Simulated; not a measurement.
System: NbFeO₄, a cell derived from the structure in space group 12 by a strain and random displacements, 12 atoms in the cell.

```
Fe Nb O
1.0
     0.03389   -3.77731   -0.00199
    -6.21466    1.94396   -0.02593
     1.97299   -0.02115   -6.36225
Fe Nb O
2 2 8
Cartesian
  -2.9016 0.4565 -6.0083
  -2.2710 -1.4631 -3.2925
  -4.9374 0.4287 -3.1399
  -0.3707 -1.5011 -6.1304
  -2.7848 0.4249 -3.7899
  -2.4203 -1.5263 -5.7031
  -0.9208 0.3637 -5.9340
  -4.4222 -1.5025 -3.4760
  1.4283 -1.5573 -5.3959
  -0.5205 -1.5444 -3.7345
  -5.1514 0.4302 -1.4195
  -2.2046 -1.4509 -1.5962
```

Theory: PBE, plane waves, PAW datasets (generated soft set 1) (development build).

Cutoff 420 eV; k-mesh 3×2×2 Γ-centred; Fermi–Dirac smearing of 0.15 eV; starting moments Fe1 4, Fe2 -4 μB.

As given, the pressure is 10.23 GPa.

```tsv
atom	Fx (eV/Å)	Fy (eV/Å)	Fz (eV/Å)	moment (μB)
Fe1	-0.799	-0.682	2.954	3.29
Fe2	-1.738	0.079	-3.923	-3.24
Nb3	1.378	-0.390	-4.891	-0.01
Nb4	0.824	-0.192	1.499	-0.01
O5	-0.309	-0.317	0.676	-0.18
O6	0.003	0.748	-0.303	0.16
O7	1.474	0.254	-0.348	0.06
O8	-0.562	0.552	1.026	-0.04
O9	-1.498	0.082	-1.393	0.07
O10	1.546	0.051	-0.538	-0.10
O11	-0.570	-0.148	1.409	0.08
O12	0.253	-0.035	3.835	-0.12
```
Site moments are counted near each atom and needn't add up to the net moment.

(1) The cell is scaled to 98 % of its volume at fixed fractional coordinates. What happens?

Answers

(1) The pressure goes up by 4.518 GPa to 14.745 GPa, a clamped-ion bulk modulus of about 224 GPa at this volume, and the free energy changes by +19.3 meV/atom.

```tsv
atom	Fx (eV/Å)	Fy (eV/Å)	Fz (eV/Å)	moment (μB)
Fe1	-0.781	-0.772	3.148	3.21
Fe2	-1.886	0.094	-4.188	-3.20
Nb3	1.541	-0.473	-5.217	-0.01
Nb4	0.913	-0.220	1.661	-0.01
O5	-0.205	-0.322	0.656	-0.18
O6	-0.251	0.834	-0.306	0.14
O7	1.457	0.288	-0.295	0.05
O8	-0.513	0.640	0.957	-0.04
O9	-1.334	0.071	-1.398	0.07
O10	1.443	0.035	-0.636	-0.10
O11	-0.686	-0.150	1.815	0.08
O12	0.305	-0.024	3.808	-0.12
```
Site moments are counted near each atom and needn't add up to the net moment.

The stress includes the program's correction for the finite plane-wave basis.

The k-mesh is coarse, so these values belong to this mesh and can lie far from the converged ones. One magnetic order was tried; another may lie lower.
